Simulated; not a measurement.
Does relaxation matter for the field gradients of Li2S with phosphorus replacing S?

Start: a supercell of Li2S (antifluorite type, Fm-3m) built from a structure deposited in the COD (the entry's cell lengths or inner coordinates differ somewhat from later room-temperature determinations), with all atoms left at the host's positions.

Space group Fm-3m (No. 225); a = 11.3780 Å.

```csv
site,Wyckoff,site symmetry,x,y,z
Li1,32f,.3m,0.1250,0.1250,0.1250
Li4,32f,.3m,0.6250,0.3750,0.3750
P,4a,m-3m,0.0000,0.0000,0.0000
S18,24d,m.mm,0.2500,0.2500,0.0000
S24,4b,m-3m,0.5000,0.5000,0.5000
```

One atom of each set is listed; the run and its k-mesh use a cell of 24 atoms with edges of 8.05, 8.05, 8.05 Å.

Level of theory: DFT, PBE, plane waves and PAW, scalar-relativistic, 420 eV cutoff, Γ-centred 3×3×3 k-points, Fermi–Dirac smearing 0.01 eV, cell charge -1.

The largest force at the start is 0.34 eV/Å. Relaxing the ions at fixed cell moves them by 0.061 Å at most (atom 12, Li) and 0.040 Å rms.

```json
{"site": "Li1", "moved (Å)": "0.061", "first shell before": "1 P at 2.46 Å, 3 S at 2.46 Å", "first shell after": "1 P at 2.40 Å, 3 S at 2.48 Å; also 3 Li at 2.77 Å", "V_zz before (10²¹ V/m²)": "-0.11", "η before": "0.00"}
{"site": "Li4", "moved (Å)": "0.032", "first shell before": "4 S at 2.46 Å", "first shell after": "4 S at 2.45–2.50 Å", "V_zz before (10²¹ V/m²)": "0.018", "η before": "0.00"}
{"site": "P", "moved (Å)": "0.000", "first shell before": "8 Li at 2.46 Å", "first shell after": "8 Li at 2.40 Å", "V_zz before (10²¹ V/m²)": "0.00", "η before": "–"}
{"site": "S18", "moved (Å)": "0.000", "first shell before": "8 Li at 2.46 Å", "first shell after": "8 Li at 2.45–2.48 Å", "V_zz before (10²¹ V/m²)": "-1.93", "η before": "0.07"}
```

Question: How do the gradients change?

Answer: 

| site | V_zz after | η after | change of V_zz |
| --- | --- | --- | --- |
| Li1 | -0.13 | 0.00 | -0.02 |
| Li4 | 0.022 | 0.00 | 0.00 |
| P | 0.00 | – | 0.00 |
| S18 | -1.09 | 0.11 | +0.84 |

The largest change of V_zz is on S18, from -1.93 to -1.09. In per cent, |V_zz| changes by -43 on S (all sites that start above 0.5). Other sites without a gradient aren't listed.

The defect repeats with the cell of 24 atoms, so it feels its images: sites between two images don't show the values beside a lone defect, and zeros or small values of η there can come from the images' arrangement. A uniform background compensates the cell's charge. With these PAW files V_zz is typically within 2 to 3 % of all-electron values, but misses above 10 % occur on Li.
Before: The neighbours have not yet relaxed around the defect (largest force 0.34 eV/Å), so a real crystal will differ.
After: The relaxation keeps the site symmetry m-3m of the start, so the impurity can't leave its site; a start off the site could end lower.

Cost: of two timed runs behind this (inputs of 24 atoms), the shorter took 6.5 s of wall time and the longer 10 s, on one thread of AMD EPYC 9R45 (Zen 5). Launch command: `dft run input.yaml --threads 1 --pin off --max-ram 2560MiB --backend cpu --events-out ev --progress --plain --runs-dir out`. The machines were shared, and the program was a development build.
